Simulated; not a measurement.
## WO2 (P4_2/mnm): electronic heat capacity and spin susceptibility from the density of states

The calculation used an electronic-structure code, DFT PBE, scalar-relativistic, plane waves, PAW.

Cutoff 420 eV; k points 14×8×14 on the computed 6-atom cell (Γ-centred); Gaussian smearing, width 0.10 eV; no spin polarisation.

Relaxed cell: P4_2/mnm, a = 4.997 Å, b = 4.997 Å, c = 2.700 Å, α = 90.00°, β = 90.00°, γ = 90.00°, 6 atoms in the primitive cell. Whether it is the stable form of this composition wasn't checked.

The density of states at the Fermi level is 1.422 states/eV in the cell of 6 atoms (2 formula units; both spins, tetrahedra on a 21×12×21 mesh).

**Question.** What Sommerfeld coefficient and Pauli susceptibility does this give?

**Answer.** Per formula unit N(E_F) = 0.711 states/eV. γ = (π²/3) k_B² N(E_F) N_A = 2.357 mJ/(mol K²) per state/eV, so γ = 1.7 mJ/(mol K²), a mole of formula units. χ_P = μ_B² N(E_F) N_A = 3.23×10⁻⁵ emu/mol per state/eV gives 2.3×10⁻⁵ emu/mol. This is the bare band result: a measured γ of the same phase is as a rule larger by a factor 1 + λ from phonons and spin fluctuations, the spin part of χ is larger by the Stoner factor, and a measured χ also holds orbital and core terms. N(E_F) at one energy is sensitive to the mesh where the density of states has sharp peaks.

Spin-orbit coupling is left out, which matters for the bands of heavy elements. Spin polarisation was left out, and a magnetic state may lie lower.

A ferromagnetic start lost its moments in a first run, so spin was left out; other magnetic orders weren't tried.

Time and hardware: a run of the PBE single point behind this (6 atoms in its input) needed 3.1 min on one thread of Intel Xeon Platinum 8488C (Sapphire Rapids), with a peak memory of 1.5 GiB. The command was `dft run input.yaml --threads 1 --pin off --max-ram 2560MiB --backend cpu --events-out ev --progress --plain --runs-dir out`. The host was shared with other jobs. The program was a development build.
